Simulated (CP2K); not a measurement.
# NbH2 (Fm-3m) in CP2K: reference runs, part 2 of 2

CP2K 2026.2. Earlier steps stand in the parts before.

## Step 3: Single point, PBE (atoms moved at random, drawn with an rms of 0.05 Å)

nbh2_scf.inp reads:

```
&GLOBAL
  PROJECT nbh2_scf
  RUN_TYPE ENERGY_FORCE
  PRINT_LEVEL LOW
&END GLOBAL
&FORCE_EVAL
  METHOD QS
  STRESS_TENSOR ANALYTICAL
  &DFT
    BASIS_SET_FILE_NAME BASIS_MOLOPT_UZH
    POTENTIAL_FILE_NAME POTENTIAL_UZH
    &MGRID
      CUTOFF 550
      REL_CUTOFF 60
      NGRIDS 5
    &END MGRID
    &QS
      METHOD GPW
      EPS_DEFAULT 1.0E-10
    &END QS
    &KPOINTS
      SCHEME MONKHORST-PACK 10 10 10
      GAMMA_CENTERED T
      SYMMETRY T
      SYMMETRY_BACKEND SPGLIB
    &END KPOINTS
    &SCF
      SCF_GUESS ATOMIC
      EPS_SCF 1.0E-6
      MAX_SCF 100
      ADDED_MOS 15
      CHOLESKY OFF
      EPS_EIGVAL 1.0E-7
      &DIAGONALIZATION ON
        ALGORITHM STANDARD
      &END DIAGONALIZATION
      &MIXING ON
        METHOD BROYDEN_MIXING
        ALPHA 0.4
        BETA 1.5
        NBUFFER 8
      &END MIXING
      &SMEAR ON
        METHOD FERMI_DIRAC
        ELECTRONIC_TEMPERATURE [K] 580.226
      &END SMEAR
    &END SCF
    &XC
      &XC_FUNCTIONAL
        &GGA_X_PBE
        &END GGA_X_PBE
        &GGA_C_PBE
        &END GGA_C_PBE
      &END XC_FUNCTIONAL
    &END XC
    &PRINT
      &KPOINTS ON
      &END KPOINTS
      &MULLIKEN ON
      &END MULLIKEN
      &MO ON
        ENERGIES T
        OCCUPATION_NUMBERS T
        &EACH
          QS_SCF 0
        &END EACH
        ADD_LAST NUMERIC
      &END MO
      &LOWDIN ON
      &END LOWDIN
      &HIRSHFELD ON
        SHAPE_FUNCTION DENSITY
      &END HIRSHFELD
    &END PRINT
  &END DFT
  &SUBSYS
    &CELL
      ABC 3.2265282426 3.2265282426 3.2265282426
      ALPHA_BETA_GAMMA 59.9999999996 59.9999999996 59.9999999998
      PERIODIC XYZ
    &END CELL
    &COORD
      SCALED
      Nb  0.0167670000 -0.0073290000 0.0033760000
      H   0.7573930000 0.7398350000 0.7494910000
      H   0.2446520000 0.2526080000 0.2453520000
    &END COORD
    &KIND Nb
      BASIS_SET TZVP-MOLOPT-PBE-GTH-q13
      POTENTIAL GTH-PBE-q13
    &END KIND
    &KIND H
      BASIS_SET TZVP-MOLOPT-PBE-GTH-q1
      POTENTIAL GTH-PBE-q1
    &END KIND
    &PRINT
      &ATOMIC_COORDINATES ON
      &END ATOMIC_COORDINATES
      &CELL ON
      &END CELL
      &SYMMETRY ON
      &END SYMMETRY
    &END PRINT
  &END SUBSYS
  &PRINT
    &FORCES ON
    &END FORCES
    &STRESS_TENSOR ON
    &END STRESS_TENSOR
  &END PRINT
&END FORCE_EVAL
```

Potentials or basis: POTENTIAL_UZH Nb GTH-PBE-q13, H GTH-PBE-q1; TZVP-MOLOPT-PBE-GTH basis.

Run with:

```sh
$ OMP_NUM_THREADS=1 cp2k.psmp -i nbh2_scf.inp -o nbh2_scf.out
```

nbh2_scf.out:

```text

 CP2K| version string:                                       CP2K version 2026.2
 CP2K| Input file name                                              nbh2_scf.inp

 GLOBAL| Force Environment number                                              1
 GLOBAL| Basis set file name                                    BASIS_MOLOPT_UZH
 GLOBAL| Potential file name                                       POTENTIAL_UZH
 GLOBAL| MM Potential file name                                     MM_POTENTIAL
 GLOBAL| Coordinate file name                                      __STD_INPUT__
 GLOBAL| Method name                                                        CP2K
 GLOBAL| Project name                                                   nbh2_scf
 GLOBAL| Run type                                                   ENERGY_FORCE
 GLOBAL| FFT library                                                       FFTW3
[... 8 lines left out ...]
 GLOBAL| CPU model name                                                  UNKNOWN

 CELL| Volume [angstrom^3]:                                            23.751520
 CELL| Vector a [angstrom]:       3.227     0.000     0.000   |a| =     3.226528
 CELL| Vector b [angstrom]:       1.613     2.794     0.000   |b| =     3.226528
 CELL| Vector c [angstrom]:       1.613     0.931     2.634   |c| =     3.226528
 CELL| Angle (b,c), alpha [degree]:                                    60.000000
 CELL| Angle (a,c), beta  [degree]:                                    60.000000
 CELL| Angle (a,b), gamma [degree]:                                    60.000000
 CELL| Numerically orthorhombic:                                              NO
 CELL| Periodicity                                                           XYZ

 CELL_REF| Volume [angstrom^3]:                                        23.751520
 CELL_REF| Vector a [angstrom     3.227     0.000     0.000   |a| =     3.226528
 CELL_REF| Vector b [angstrom     1.613     2.794     0.000   |b| =     3.226528
 CELL_REF| Vector c [angstrom     1.613     0.931     2.634   |c| =     3.226528
 CELL_REF| Angle (b,c), alpha [degree]:                                60.000000
 CELL_REF| Angle (a,c), beta  [degree]:                                60.000000
 CELL_REF| Angle (a,b), gamma [degree]:                                60.000000
 CELL_REF| Numerically orthorhombic:                                          NO
 CELL_REF| Periodicity                                                       XYZ

[... 9 lines left out ...]

  Total number of            - Atomic kinds:                                   2
                             - Atoms:                                          3
                             - Shell sets:                                     3
                             - Shells:                                        19
                             - Primitive Cartesian functions:                 16
                             - Cartesian basis functions:                     53
                             - Spherical basis functions:                     47

  Maximum angular momentum of- Orbital basis functions:                        3
                             - Local part of the GTH pseudopotential:          2
                             - Non-local part of the GTH pseudopotential:      4

 MODULE QUICKSTEP: ATOMIC COORDINATES IN ANGSTROM

   Atom Kind Element         X             Y             Z       Z(eff)     Mass
      1    1 Nb   41      0.047722     -0.017335      0.008894  13.0000  92.9064
      2    2 H     1      4.846426      2.765378      1.974496   1.0000   1.0079
      3    2 H     1      1.592718      0.934377      0.646367   1.0000   1.0079

 Crystal Symmetry Information
       International Symbol:                                                  P1
[... 91 lines left out ...]
 Number of independent orbital functions:                                     47

 SCF WAVEFUNCTION OPTIMIZATION

  Step     Update method      Time    Convergence         Total energy    Change
  ------------------------------------------------------------------------------
     1 NoMix/Diag. 0.40E+00   12.3     0.73652757       -58.1373262367 -5.81E+01
     2 Broy./Diag. 0.40E+00    9.5     0.15441544       -58.8371489877 -7.00E-01
     3 Broy./Diag. 0.40E+00    9.3     0.28585375       -58.3327364097  5.04E-01
     4 Broy./Diag. 0.40E+00    9.3     0.02317460       -57.7910373105  5.42E-01
     5 Broy./Diag. 0.40E+00    9.3     0.01357276       -57.8480525297 -5.70E-02
     6 Broy./Diag. 0.40E+00    9.3     0.00326961       -57.8174390562  3.06E-02
     7 Broy./Diag. 0.40E+00    9.2     0.00063059       -57.8171408456  2.98E-04
     8 Broy./Diag. 0.40E+00    9.1     0.00017343       -57.8139058332  3.24E-03
     9 Broy./Diag. 0.40E+00    9.3     0.00005595       -57.8141728552 -2.67E-04
    10 Broy./Diag. 0.40E+00    9.3     0.00002679       -57.8140880525  8.48E-05
    11 Broy./Diag. 0.40E+00    9.3     0.00000164       -57.8141416827 -5.36E-05
    12 Broy./Diag. 0.40E+00    9.4     0.00000335       -57.8141362078  5.47E-06
    13 Broy./Diag. 0.40E+00    9.4     0.00000006       -57.8141371027 -8.95E-07

  *** SCF run converged in    13 steps ***

  Electronic density on regular grids:        -14.9999999999        0.0000000001
  Core density on regular grids:               14.9999999990       -0.0000000010
  Total charge density on r-space grids:       -0.0000000010
  Total charge density g-space grids:          -0.0000000010

  Overlap energy of the core charge distribution:               0.00000000000514
  Self energy of the core charge distribution:               -106.01668718722699
  Core Hamiltonian energy:                                     24.52090432493830
  Hartree energy:                                              31.27817687928657
  Exchange-correlation energy:                                 -7.59634513583513
  Electronic entropic energy:                                  -0.00018598389658
  Fermi energy:                                                 0.45631005804305

  Total energy:                                               -57.81413710274752
  Total energy (extrapolated to T->0):                        -57.81404411079923

 MO| EIGENVALUES AND OCCUPATION NUMBERS FOR K POINT 1
 MO|
 MO|  Index      Eigenvalue [a.u.]        Eigenvalue [eV]             Occupation
 MO|      1              -1.575885             -42.882010               2.000000
 MO|      2              -0.713591             -19.417790               2.000000
 MO|      3              -0.692732             -18.850189               2.000000
 MO|      4              -0.692418             -18.841666               2.000000
 MO|      5               0.145563               3.960960               2.000000
 MO|      6               0.265233               7.217370               2.000000
[... 392 lines left out ...]
 MO|     22               1.653563              44.995734               0.000000
 MO|     23               1.805601              49.132899               0.000000
 MO| Sum:                                                              14.000011
 MO| E(Fermi):            0.456310 a.u.         12.416828 eV

 [... the levels of further k-points ...]

 !-----------------------------------------------------------------------------!
                     Mulliken Population Analysis

 #  Atom  Element  Kind  Atomic population                           Net charge
       1     Nb       1         12.259232                              0.740768
       2     H        2          1.371815                             -0.371815
       3     H        2          1.368953                             -0.368953
 # Total charge                             15.000000                 -0.000000

 !-----------------------------------------------------------------------------!

 !-----------------------------------------------------------------------------!
                           Hirshfeld Charges

  #Atom  Element  Kind  Ref Charge     Population                    Net charge
      1       Nb     1      13.000         12.699                         0.301
      2       H      2       1.000          1.150                        -0.150
      3       H      2       1.000          1.151                        -0.151

  Total Charge                                                            0.000
 !-----------------------------------------------------------------------------!

 LOWDIN POPULATION ANALYSIS

 #  Atom  Element  Kind  Atomic population                           Net charge
       1     Nb       1         13.124743                             -0.124743
       2     H        2          0.937288                              0.062712
       3     H        2          0.937968                              0.062032
 # Total charge                             15.000000                 -0.000000

 ENERGY| Total FORCE_EVAL ( QS ) energy [hartree]            -57.814136908319782

 FORCES| Atomic forces [hartree/bohr]
 FORCES|   Atom     x               y               z               |f|
 FORCES|      1 -8.57414312E-03  4.26949663E-04 -2.75286848E-03   9.01534809E-03
 FORCES|      2  2.61330617E-03  1.32623138E-03  4.53276023E-04   2.96542037E-03
 FORCES|      3  5.96204083E-03 -1.75249089E-03  2.29884586E-03   6.62584693E-03
 FORCES| Sum     1.20387793E-06  6.90146561E-07 -7.46601934E-07
 FORCES| Total atomic force                                       1.57576609E-06

 STRESS| Analytical stress tensor [bar]
 STRESS|                        x                   y                   z
 STRESS|      x        8.93563581690E+03   8.37382310643E+03   4.72829435622E+03
 STRESS|      y        8.37382310643E+03   2.51946917050E+04  -4.57965422533E+03
 STRESS|      z        4.72829435622E+03  -4.57965422533E+03   8.37573090874E+03
 STRESS| 1/3 Trace                                             1.41686861435E+04
 STRESS| Determinant                                           1.84985552576E+11

 STRESS| Eigenvectors and eigenvalues of the analytical stress tensor [bar]
 STRESS|                        1                   2                   3
 STRESS| Eigenvalues   4.90774055914E+02   1.29829972226E+04   2.90322871521E+04
 STRESS|      x           0.698210904090      0.620670976936      0.356747910714
 STRESS|      y          -0.352211122948     -0.136022156217      0.925983422038
 STRESS|      z          -0.623256655224      0.772182304516     -0.123635069099
```

It took 2.4 min on 1 thread of Arm Neoverse V1, shared host; peak memory 0.38 GiB.

Results:

```
Free energy            : -1573.2027 eV
Pressure               : 1.4 GPa
Largest force          : 0.464 eV/Å
Band gap on the k mesh : none (metal or under the smearing width)
Mulliken charges       : Nb +0.74; H -0.37 e
Hirshfeld charges      : Nb +0.30; H -0.15 e
```

Forces on the atoms (eV/Å):
```
Nb  -0.441  0.022 -0.142
H    0.134  0.068  0.023
H    0.307 -0.090  0.118
```

Stress tensor (GPa, compression positive):
```
 0.89  0.84  0.47
 0.84  2.52 -0.46
 0.47 -0.46  0.84
```

Caveat: Mulliken charges move with the basis; the basis of atomic orbitals isn't converged, which shifts pressures, moduli and gaps.
